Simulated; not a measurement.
Run this with the DFT code, driven from Python and show what comes out.

`drho_mgzno2.py`
```python
import dft as az
import numpy as np

params = {
    "filling": "Fermi-Dirac",
    "functional": "pbesol",
    "vdw": "d4",
    "max_scf": 60,
    "cutoff_ev": 460,
    "kgrid": (6, 6, 4),
}

vectors0 = np.array([
    [3.305701, 0.0, 0.0],
    [-1.652851, 2.862821, 0.0],
    [0.0, 0.0, 5.2091],
])
sites = [
    ("Mg", (1 / 3, 2 / 3, 0.49674)),
    ("Zn", (2 / 3, 1 / 3, 0.003184)),
    ("O", (1 / 3, 2 / 3, 0.882732)),
    ("O", (2 / 3, 1 / 3, 0.389344)),
]


def crystal_on(cell):
    crystal = az.Crystal(lattice=az.Lattice.of(cell))
    for symbol, position in sites:
        crystal = crystal.atom(symbol, position)
    return crystal


def main() -> None:
    def solve(crystal):
        return (
            crystal.calculation()
            .occupations(params["filling"])
            .functional(params["functional"], dispersion=params["vdw"])
            .scf(max_iterations=params["max_scf"], lower_state_search="standard")
            .mixing("anderson")
            .basis(params["cutoff_ev"], grid_basis="typed")
            .kpoints(*params["kgrid"])
            .density()
            .run(threads=1)
        )


    whole = solve(crystal_on(vectors0))
    difference = whole.density().channels[0].density_e_per_ang3.copy()
    binding = whole.report["free_energy_ev"]
    for element in ["Mg", "Zn", "O"]:
        part = az.Crystal(lattice=az.Lattice.of(vectors0))
        for symbol, position in sites:
            if symbol == element:
                part = part.atom(symbol, position)
        alone = solve(part)
        difference -= alone.density().channels[0].density_e_per_ang3
        binding -= alone.report["free_energy_ev"]
        print(f"{element} sublattice: {alone.report['n_electrons']:g} electrons, {alone.report['n_iterations']} iterations")

    voxel = abs(np.linalg.det(vectors0)) / difference.size
    print(f"energy of the crystal less its unpolarised sublattices: {binding / len(sites):.4f} eV/atom")
    print(f"net charge of the difference {difference.sum() * voxel:.5f} e, charge moved {0.5 * np.abs(difference).sum() * voxel:.3f} e")
    print(f"extremes {difference.min():.4f} and {difference.max():.4f} e/A^3")
    for (symbol, position) in sites:
        index = tuple(int(round(p * n)) % n for p, n in zip(position, difference.shape))
        print(f"  change of the pseudo-density at the grid point nearest {symbol}: {difference[index]:+.4f} e/A^3")


if __name__ == "__main__":
    main()
```

Running `python drho_mgzno2.py` prints:
```text
RunWarning: dispersion: an atom stands within reach of a switch of its C6 between two reference coordination numbers of its element: through that C6 alone, e_disp changes by 0.025 eV or more while the distances to its neighbours run over a stretch of 0.05 Å [...]
Mg sublattice: 10 electrons, 5 iterations
Zn sublattice: 12 electrons, 7 iterations
O sublattice: 12 electrons, 6 iterations
energy of the crystal less its unpolarised sublattices: -4.7163 eV/atom
net charge of the difference -0.00000 e, charge moved 1.101 e
extremes -0.0971 and 0.4365 e/A^3
  change of the pseudo-density at the grid point nearest Mg: -0.0267 e/A^3
  change of the pseudo-density at the grid point nearest Zn: +0.3765 e/A^3
  change of the pseudo-density at the grid point nearest O: +0.0072 e/A^3
  change of the pseudo-density at the grid point nearest O: -0.0086 e/A^3
```
(Warnings from the package without file and line, shortened.)

What to keep in mind:
- The settings weren't tested for convergence.
- The fields are valence quantities on the plane-wave grid; their values near the nuclei depend on the potentials.
- The structure comes from a database of computed cells and needn't be a stable or known phase.
- Charge moved counts every rearrangement, bonding and polarisation too, and is no transfer between atoms; the bare sublattices are artificial references. Values near the nuclei depend on the potentials.
- Wall time of the script: 5 s on 1 thread of Intel(R) Xeon(R) CPU @ 2.60GHz (Ice Lake), on a shared host, peak memory 0.51 GiB.

(Lines on the test bed's own set-up are left out of the output.)
